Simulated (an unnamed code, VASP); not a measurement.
**One calculation of CdH2O2, two programs**

```xyz
5
Lattice="3.5155 0.0000 0.0000 -1.7578 3.0445 0.0000 0.0000 0.0000 4.6430" Properties=species:S:1:pos:R:3 pbc="T T T"
Cd    0.0000   -0.3285   -0.1808
H     1.7578    1.0148    2.5581
H     0.0000    2.0297    2.0849
O     1.7578    1.0148    3.5257
O     0.0000    2.0297    1.1172
```

Change from the starting cell: all Cd atoms moved +0.375 Å, as atom 1 towards its neighbour atom 4 (O) at 2.317 Å.

Alike in both runs: task single point; functional PBE; dispersion D3(BJ); k mesh 9 × 9 × 6; occupations gaussian, width 0.05 eV; no spin polarisation.

|  | VASP | unnamed code |
| --- | --- | --- |
| version | VASP 6.6.1 | unnamed code |
| potentials or method | VASP PAW PBE potentials, release 64 (Cd, H, O) | scalar-relativistic, plane waves, PAW |
| plane-wave cutoff (eV) | 520 | 420 |
| valence electrons in the cell | 26 | 34 |

The unnamed code gave:

| Quantity | Value |
| --- | --- |
| gap on the k mesh at the Fermi level (eV) | 1.71 |
| least direct gap on the mesh (eV) | 1.98 |
| pressure (GPa) | 7.6 |
| largest component of the traceless stress (GPa) | 8.93 |
| rms of the force components (eV/Å) | 1.421 |

**Question.** Which values does VASP return?

**Answer.** gap on the k mesh at the Fermi level (eV): 1.70; least direct gap on the mesh (eV): 1.97; pressure (GPa): 8.8; largest component of the traceless stress (GPa): 9.61; rms of the force components (eV/Å): 1.521.

Atom by atom the forces differ by 0.109 eV/Å (rms over components). The two sets of potentials don't hold the same shells in valence.

Caveats: an odd mesh through Γ misses points on the zone boundary, where band edges often lie; forces of over 1 eV/Å show positions far from the minimum, so gaps and moduli don't describe the material at rest.
